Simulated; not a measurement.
## TiPd: one input, then a changed one

The cell is COD entry 1523469, as deposited and not checked against the literature; nothing was relaxed. The listed cell was then made from it by scaling, straining or moving an atom.

First run: DFT, r2SCAN, PAW with the program's default frozen-core files, scalar-relativistic.

Command: `dft run input.yaml --threads 1 --pin off --max-ram 2048MiB --backend cpu --events-out ev --progress --plain --runs-dir out` The run took 6.5 s on 1 thread of Arm Neoverse V2, with other jobs on the host, peak memory 0.43 GiB.

```yaml
crystal:
  lattice:
    - [3.1370217586, 0.0, 0.0]
    - [0.0, 3.1370217586, 0.0]
    - [0.0, 0.0, 3.1370217586]
  atoms:
    - { symbol: Ti, position: [0.5, 0.5, 0.5] }
    - { symbol: Pd, position: [0.0, 0.0, 0.0] }
kpoints:
  mp_grid: { grid: [13, 13, 13] }
scf:
  occupations: { method: fermi_dirac, width: 0.08 }
hamiltonian:
  xc: r2scan
  pseudopotentials: { kind: paw }
output:
  forces: true
  stress: true
  eigenvalues: true
  efg: { contact_densities: true }
```

Result: converged; pressure 3.15 GPa; no gap on the k mesh; 7 SCF iterations.

Spin polarisation is left out, and whether a magnetic state lies lower isn't shown here.

The input is then changed:

```diff
@@ -13,5 +13,5 @@
 hamiltonian:
   xc: r2scan
-  pseudopotentials: { kind: paw }
+  pseudopotentials: { kind: nc }
 output:
   forces: true
```

Question: What does the second run give?

Answer: It was refused before any iteration. The program says:
```
Error: output.efg without hamiltonian.pseudopotentials.kind: paw|paw_fr|all_electron or hamiltonian.pseudopotentials.kind: all_electron — the all-electron EFG reconstruction needs the PAW one-centre densities; drop the efg request, or set kind: paw (paw_fr under spin-orbit coupling) (under a functional that reads the kinetic-energy density, kind: paw is refused in some combinations and carries risks of its own in the rest: see hamiltonian.xc for the refusals and hamiltonian.pseudopotentials.kind for the risks, both in the input reference; kind: paw is refused beside gw.static_remainder)
```
